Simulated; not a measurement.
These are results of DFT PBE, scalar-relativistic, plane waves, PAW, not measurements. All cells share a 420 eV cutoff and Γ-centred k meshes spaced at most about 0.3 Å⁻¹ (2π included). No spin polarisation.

These are static total energies at zero pressure.

Two forms of Mg3As2 were relaxed alike.

A.

```xyz
5
Lattice="4.2957 0.0000 0.0000 -2.1478 3.7202 0.0000 0.0000 0.0000 6.7653" Properties=species:S:1:pos:R:3 pbc="T T T"
Mg    0.0000    0.0000    0.0000
Mg    0.0000    2.4801    4.3392
Mg    2.1478    1.2401    2.4261
As    0.0000    2.4801    1.5610
As    2.1478    1.2401    5.2043
```

B.

```xyz
40
Lattice="-6.2317 6.2317 6.2317 6.2317 -6.2317 6.2317 6.2317 6.2317 -6.2317" Properties=species:S:1:pos:R:3 pbc="T T T"
Mg    1.8052   -1.5062    7.6537
Mg    4.4266   -1.5062    4.8098
Mg    1.8052    1.5062   -1.4219
Mg    1.5062    1.4219    4.4266
Mg    1.4219    4.4266    1.5062
Mg    7.6537    1.8052   -1.5062
Mg   -1.5062    4.8098    4.4266
Mg   -1.4219    1.8052    1.5062
Mg   -1.5062    7.6537    1.8052
Mg    4.8098    4.4266   -1.5062
Mg    1.5062   -1.4219    1.8052
Mg    4.4266    1.5062    1.4219
Mg    4.4266    7.7380   -1.4219
Mg    1.8052    7.7380    1.4219
Mg    4.4266    4.7255    7.6537
Mg    4.7255    4.8098    1.8052
Mg    1.8052    4.7255    4.8098
Mg    4.7255    7.6537    4.4266
Mg    1.4219    1.8052    7.7380
Mg    7.7380   -1.4219    4.4266
Mg    7.6537    4.4266    4.7255
Mg    7.7380    1.4219    1.8052
Mg   -1.4219    4.4266    7.7380
Mg    4.8098    1.8052    4.7255
As    0.0000    3.1159    5.9587
As    0.2731    0.0000    9.3476
As    9.3476    0.2731    0.0000
As    5.9587    0.0000    3.1159
As    3.1159    5.9587    0.0000
As    0.0000    9.3476    0.2731
As    6.2317    3.1159    0.2731
As    5.9587    6.2317   -3.1159
As   -3.1159    5.9587    6.2317
As    0.2731    6.2317    3.1159
As    3.1159    0.2731    6.2317
As    6.2317   -3.1159    5.9587
As   -3.1159    3.1159    3.1159
As    3.1159    3.1159   -3.1159
As    3.1159   -3.1159    3.1159
As    3.1159    3.1159    3.1159
```

Question: Which form is favoured at zero pressure, and by what margin per atom?

Answer: B is lower, by 19 meV/atom. A has the anti-La2O3 (A sesquioxide) type, space group P-3m1 (No. 164), 21.6 Å³/atom and a gap of 0.86 eV on its mesh; B has space group Ia-3 (No. 206), 24.2 Å³/atom and a gap of 1.42 eV. Counting As atoms around Mg (those within 1.25 times the shortest such distance or 1.15 times the sum of covalent radii; a slash parts the counts of unlike sites), A has Mg 4/6 and B has Mg 4. The lower one is the more open, so pressure narrows the difference. Origin: A, reached from a cell as deposited in COD; B, reached from a Materials Project cell.

Kohn–Sham gaps at this level usually fall short of measured ones.
